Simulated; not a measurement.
**ZnO with an O vacancy, one structure, two calculations**

Cell: a supercell of ZnO (wurtzite type, P6_3mc) built from a COD entry, with the ions relaxed around the defect (PBE).

```yaml
crystal:
  lattice:
    - [6.49862, 0.00000, 0.00000]
    - [-4.87396, 8.44195, 0.00000]
    - [0.00000, 0.00000, 10.41142]
  atoms:
    - { symbol: Zn, position: [0.17934, 0.21236, 0.24219] }
    - { symbol: Zn, position: [0.16756, 0.22097, 0.75412] }
    - { symbol: Zn, position: [0.16156, 0.55211, 0.24887] }
    - { symbol: Zn, position: [0.16611, 0.55512, 0.74779] }
    - { symbol: Zn, position: [0.18750, 0.91492, 0.24098] }
    - { symbol: Zn, position: [0.16885, 0.89120, 0.75433] }
    - { symbol: Zn, position: [0.63423, 0.20943, 0.24185] }
    - { symbol: Zn, position: [0.66354, 0.22035, 0.75389] }
    - { symbol: Zn, position: [0.67180, 0.55898, 0.24929] }
    - { symbol: Zn, position: [0.66736, 0.55601, 0.74763] }
    - { symbol: Zn, position: [0.66546, 0.88864, 0.25000] }
    - { symbol: Zn, position: [0.66675, 0.88940, 0.74686] }
    - { symbol: Zn, position: [0.33360, 0.11096, 0.02790] }
    - { symbol: Zn, position: [0.33314, 0.11118, 0.50071] }
    - { symbol: Zn, position: [0.33452, 0.44440, 0.99990] }
    - { symbol: Zn, position: [0.33257, 0.44270, 0.49759] }
    - { symbol: Zn, position: [0.33305, 0.77747, 0.00014] }
    - { symbol: Zn, position: [0.33060, 0.77849, 0.49704] }
    - { symbol: Zn, position: [0.83261, 0.11001, 0.00050] }
    - { symbol: Zn, position: [0.83524, 0.11363, 0.49655] }
    - { symbol: Zn, position: [0.83158, 0.44344, 0.99947] }
    - { symbol: Zn, position: [0.83044, 0.44124, 0.49783] }
    - { symbol: Zn, position: [0.83459, 0.77916, 0.99954] }
    - { symbol: Zn, position: [0.83830, 0.77990, 0.49756] }
    - { symbol: O, position: [0.33322, 0.11123, 0.68969] }
    - { symbol: O, position: [0.33393, 0.44120, 0.19116] }
    - { symbol: O, position: [0.33214, 0.44240, 0.68953] }
    - { symbol: O, position: [0.32921, 0.77923, 0.19148] }
    - { symbol: O, position: [0.33117, 0.77836, 0.68908] }
    - { symbol: O, position: [0.83473, 0.11303, 0.19168] }
    - { symbol: O, position: [0.83543, 0.11353, 0.68912] }
    - { symbol: O, position: [0.82488, 0.43747, 0.19050] }
    - { symbol: O, position: [0.83101, 0.44164, 0.68955] }
    - { symbol: O, position: [0.84320, 0.78346, 0.19087] }
    - { symbol: O, position: [0.83718, 0.77928, 0.68932] }
    - { symbol: O, position: [0.16832, 0.22101, 0.43354] }
    - { symbol: O, position: [0.17076, 0.21861, 0.94587] }
    - { symbol: O, position: [0.16551, 0.55475, 0.43976] }
    - { symbol: O, position: [0.16565, 0.55457, 0.93981] }
    - { symbol: O, position: [0.16958, 0.89230, 0.43252] }
    - { symbol: O, position: [0.17244, 0.89559, 0.94536] }
    - { symbol: O, position: [0.66238, 0.22018, 0.43329] }
    - { symbol: O, position: [0.65714, 0.21806, 0.94532] }
    - { symbol: O, position: [0.66793, 0.55641, 0.44012] }
    - { symbol: O, position: [0.66817, 0.55691, 0.93929] }
    - { symbol: O, position: [0.66663, 0.88917, 0.44079] }
    - { symbol: O, position: [0.66576, 0.88844, 0.93848] }
```

Atom numbers follow the list; atoms alike are taken as one site, whose name carries the number of the first.

First run. The numbers come from a DFT calculation (PBE, plane waves and PAW, scalar-relativistic, collinear spin, 420 eV cutoff, Γ-centred 3×2×2 k-points, Fermi–Dirac smearing 0.01 eV). Start moments as typed (μB): 0.5 0 0 0 0.5 0 0.5 0 0 0 0 0 0.5 0 0 0 0 0 0 0 0 0 0 0 0 0 0 0 0 0 0 0 0 0 0 0 0 0 0 0 0 0 0 0 0 0 0 by atom.

```tsv
site	atom	V_zz (10²¹ V/m²)	η
Zn1	1	3.22	0.13
Zn2	2	-0.62	0.52
Zn5	5	1.90	0.16
Zn7	7	2.66	0.23
Zn13	13	1.59	0.03
Zn14	14	-0.53	0.10
O26	26	1.46	0.51
O28	28	1.58	0.67
O30	30	2.57	0.56
O32	32	1.50	0.49
O37	37	1.60	0.93
O38	38	-0.26	0.95
O41	41	1.58	0.82
O43	43	1.58	0.92
```

Second run. The same atoms and settings, except that the functional is r2SCAN and the cutoff is 500 eV.

Question: What does the second run give?

Answer: 

```csv
site,atom,V_zz,η,change of V_zz
Zn1,1,2.87,0.13,-0.35
Zn2,2,-0.62,0.44,0.00
Zn5,5,1.49,0.20,-0.41
Zn7,7,2.28,0.26,-0.38
Zn13,13,1.09,0.04,-0.50
Zn14,14,-0.55,0.10,-0.02
O26,26,1.43,0.51,-0.03
O28,28,1.53,0.67,-0.05
O30,30,2.50,0.55,-0.07
O32,32,1.46,0.48,-0.04
O37,37,1.56,0.94,-0.04
O38,38,-0.27,0.87,-0.01
O41,41,1.53,0.83,-0.05
O43,43,1.54,0.93,-0.04
```

The largest change of V_zz is on Zn13, from 1.59 to 1.09. In per cent, |V_zz| changes by -32 to +4 on Zn, -3 to -2 on O (all sites that start above 0.5). The table leaves out 33 of the 47 sites, with |V_zz| up to 1.54; their tensors move by 0.05 at most along any direction. The statements above cover all sites.

The defect repeats with the cell of 47 atoms, so it feels its images: sites between two images don't show the values beside a lone defect, and zeros or small values of η there can come from the images' arrangement. O and Zn carry a gradient in the pure host already, so the values there aren't the defect's effect alone. The start moments die out, and the run ends without spin.
For the second run: The program didn't check the stability of this electronic state in full, so a lower one may lie near. With these PAW files V_zz is typically within 2 to 3 % of all-electron values, but misses above 10 % occur on Zn.

Timing: of two timed runs behind this (inputs of 47 atoms), the shorter needed 4 min of wall time and the longer 4.3 min, on 4 threads of Intel Xeon 6975P-C (Granite Rapids). Launch command: `dft run input.yaml --threads 4 --pin off --max-ram 10240MiB --backend cpu --events-out ev --progress --plain --runs-dir out`. The machines were shared with other jobs. The program was a development build.
